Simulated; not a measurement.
**BW2: a trial structure relaxed**

The task: take a trial cell of BW2 to zero force and stress.

Program: an electronic-structure code. Level of theory: DFT PBE, scalar-relativistic, plane waves, PAW. These are calculated values, not measurements.

## Step 1: The starting structure

The structure is tetragonal, space group I4/mcm (No. 140). The conventional cell has a = 5.568 Å, b = 5.568 Å, c = 4.744 Å, α = 90.00°, β = 90.00°, γ = 90.00°. B (site symmetry 422) has 2 B at 2.37 Å and 8 W at 2.38 Å as nearest neighbours. Around W (site symmetry m2m) lie 4 B at 2.38 Å and 3 W at 2.66 to 2.69 Å.

As a file:

```
CELL_PARAMETERS angstrom
-2.78400 2.78400 2.37200
2.78400 -2.78400 2.37200
2.78400 2.78400 -2.37200
ATOMIC_POSITIONS crystal
B 0.25000 0.25000 0.00000
B 0.75000 0.75000 0.00000
W 0.66920 0.16920 0.83840
W 0.16920 0.33080 0.50000
W 0.33080 0.83080 0.16160
W 0.83080 0.66920 0.50000
```

The start is a polymorph listed in a database, not an invented cell.

## Step 2: A first look at the guess

File input.yaml:

```yaml
crystal:
  lattice:
    - [-2.78399992, 2.78399992, 2.37199998]
    - [2.78399992, -2.78399992, 2.37199998]
    - [2.78399992, 2.78399992, -2.37199998]
  atoms:
    - { symbol: B, position: [0.25, 0.25, 0.0] }
    - { symbol: B, position: [0.75, 0.75, 0.0] }
    - { symbol: W, position: [0.6692, 0.1692, 0.83840001] }
    - { symbol: W, position: [0.1692, 0.3308, 0.5] }
    - { symbol: W, position: [0.3308, 0.8308, 0.16159999] }
    - { symbol: W, position: [0.8308, 0.6692, 0.5] }
basis:
  ecutwfc: 420
kpoints:
  mp_grid: { grid: [6, 6, 6] }
hamiltonian:
  xc: pbe
scf:
  occupations: { method: gaussian, width: 0.1 }
  lower_state_search: "off"
output:
  forces: true
  stress: true
  eigenvalues: true
```

Run with:

```sh
dft run input.yaml --threads 1 --pin off --max-ram 2560MiB --backend cpu --events-out ev --progress --plain --runs-dir out
```

The session goes on with these runs: rough relaxation on the coarse mesh; final relaxation.

Q: Predict the outcome of this session. Wanted: conventional cell; volume; energy over the elements; gap on the mesh.

The runs gave:

```
                              quantity                                                                      value
symmetry at the end (tolerance 0.05 Å)                                               space group I4/mcm (No. 140)
                     conventional cell  a = 5.580 Å, b = 5.580 Å, c = 4.791 Å, α = 90.00°, β = 90.00°, γ = 90.00°
                                volume                                                              12.43 Å³/atom
              energy over the elements                                                              -0.26 eV/atom
                       gap on the mesh                                                               none (metal)
```

The space group I4/mcm (No. 140) is kept, and the volume per atom grows by 1.4 % from the first guess. A negative formation energy is needed for stability but isn't enough; other structures and compounds were not set against it here. No finished test with a distortion of lower symmetry is shown, so the end may be a saddle point. Spin-orbit coupling is left out for W. A measured lattice constant a of BW2 is 5.564 Å (a printed reference work, data compilation, original work of 1947); the calculated 5.580 Å misses it by +0.3 %. That is the cell relaxed with PBE. Against the measured lattice constant c of BW2, 4.74 Å (a printed reference work, data compilation, original work of 1947), the calculated 4.791 Å is off by +1.1 %. The calculation is for a static lattice.

**Sources of the measured values.**

A printed reference work, data compilation, original work of 1947 reports, for a bulk crystal of BW2: lattice constant a 5.564 Å; lattice constant c 4.74 Å.

Wall time of the runs with 6 atoms in the input, where recorded: PBE single point, 16 s; PBE cell relaxation (2 runs), 67 s to 3.2 min each. They ran on one thread of Intel Xeon at 2.5 GHz (Skylake/Cascade Lake). This isn't a like-for-like benchmark. The hosts were shared with other jobs. The program was a development build.
